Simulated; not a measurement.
MgSe: the effect of functional

The system is MgSe.

```
CELL_PARAMETERS angstrom
0.00000 2.90832 2.90832
2.90832 0.00000 2.90832
2.90832 2.90832 0.00000
ATOMIC_POSITIONS crystal
Se 0.75000 0.75000 0.75000
Mg 0.00000 0.00000 0.00000
```

The cell comes from a database or a generator and needn't be the stable form of this composition.

The cell isn't the ideal one: volume scaled by 0.94.

Alike in all runs:

* Program: an electronic-structure code
* Task: single point
* Potentials or basis: all-electron LAPW, scalar-relativistic
* Cutoff: 239 eV (chosen from the basis error)
* Basis error allowed: 0.001 eV/atom
* k mesh: 8 × 8 × 8
* Occupations: fermi-dirac, width 0.05 eV
* Spin: no spin polarisation

```csv
functional,gap on the mesh (eV),pressure (GPa)
LDA,2.67,1.6
PBEsol,?,?
r2SCAN,3.66,3.8
```

Question: What does the run with functional PBEsol give?

Answer: gap on the mesh 2.79 eV; pressure 3.3 GPa.

A k mesh can miss the band edges.

Wall time of the runs with 2 atoms in the input: PBEsol single point, 11 s; r2SCAN single point, 11 s; LDA single point, 13 s. They ran on one thread of Intel Xeon at 2.7 GHz. This isn't a like-for-like benchmark. The hosts were shared, and the program was a development build.
